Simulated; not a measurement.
Computed with an electronic-structure code, DFT PBE, scalar-relativistic, plane waves, PAW. All cells share a 420 eV cutoff and Γ-centred k meshes spaced at most 0.3 Å⁻¹ (0.19 for metals, 2π included).

These are static lattice energies at zero pressure. Larger cells and other orderings weren't all tried, so the list isn't exhaustive. The k mesh leaves about 4 meV/atom of noise in metals. Spin–orbit coupling is left out. No run is spin-polarised.

(1) Which is lower for MgTe₂, the pyrite or the fluorite structure, and by how much?

(2) Which is lower for MgTe₂, the beta-cristobalite or the pyrite structure, and by how much?

(3) Which is lower for MgTe₂, the beta-cristobalite or the fluorite structure, and by how much?

Results:

(1) The pyrite structure, by 328 meV/atom. It takes 29.9 Å³/atom against 30.3.

(2) The pyrite structure, by 834 meV/atom. It takes 29.9 Å³/atom against 81.0.

(3) The fluorite structure, by 507 meV/atom. It takes 30.3 Å³/atom against 81.0.

Cost: 5 of the runs behind this (PBE cell relaxation; inputs of 2 to 12 atoms) needed 12 s to 2.4 min of wall time each (median 35 s), on one thread of AMD EPYC 9B45 (Zen 5) or Intel Xeon 6975P-C (Granite Rapids), where recorded. Some hosts were shared, so the times are rough. The program was a development build.
